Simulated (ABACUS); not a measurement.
# TlBr under changes of volume

One of the cells (31.522 Å³/atom); the others are scaled copies at fixed shape and fractional positions:

```
Tl Br
1.0
     3.98000    0.00000    0.00000
     0.00000    3.98000    0.00000
     0.00000    0.00000    3.98000
Tl Br
1 1
Direct
  0.00000 0.00000 0.00000
  0.50000 0.50000 0.50000
```

- Program: ABACUS 3.10.1
- Functional: PBE
- Potentials or basis: PseudoDojo NC SR 0.4.1 PBE standard
- Cutoff: 1361 eV
- Density cutoff: 5442 eV
- Basis: DZP LCAO (the cutoffs set its grid)
- k mesh: 7 × 7 × 7
- Occupations: fermi-dirac, width 0.05 eV
- Spin: no spin polarisation

| volume (Å³/atom) | energy over the lowest point (meV/atom) | pressure (GPa) | gap on the mesh (eV) |
| --- | --- | --- | --- |
| 29.631 | 39.50 | 3.7 | 2.24 |
| 30.262 | ? | ? | ? |
| 30.892 | 16.67 | 2.2 | 2.30 |
| 31.522 | 9.27 | 1.6 | 2.32 |
| 32.153 | 4.21 | 1.0 | 2.35 |
| 32.783 | 1.20 | 0.5 | 2.37 |
| 33.414 | 0.00 | 0.1 | 2.39 |

Task: What does the run at 30.262 Å³/atom give?

Result: Energy over the lowest point 26.62 meV/atom; pressure 2.9 GPa; gap on the mesh 2.27 eV.

Worked out: A Birch-Murnaghan fit of order 3 (a polynomial in V^(-2/3)) to the other rows has its minimum at 33.55 Å³/atom, just outside them, with B0 = V·E''(V) = 22 GPa and B' = 5.1. It gives 26.62 meV/atom at 30.262 Å³/atom, against the run's 26.62, and -dE/dV = 2.9 GPa, against 2.9. A straight line through the other rows of the gap, of slope 1.25 eV per unit of ln V (its deformation potential), gives 2.27 eV, against the run's 2.27.

Energies are extrapolated to zero smearing.

Caveats: the atomic orbitals were generated for these runs and aren't a published set; spin-orbit coupling is left out, which as a rule narrows the gap of such compounds by several tenths of an eV; an odd mesh through Γ misses points on the zone boundary, where band edges often lie; the basis of atomic orbitals isn't converged, which shifts pressures, moduli and gaps.

Run times: 7 timed runs behind this (PBE equation of state; inputs of 2 atoms) took 2.4 to 2.9 s of wall time each (median 2.6 s), on 4 MPI ranks of AMD EPYC 7B13 (Zen 3). Launch command: `OMP_NUM_THREADS=1 mpirun -np 4 abacus > log`. The hosts were shared with other jobs.
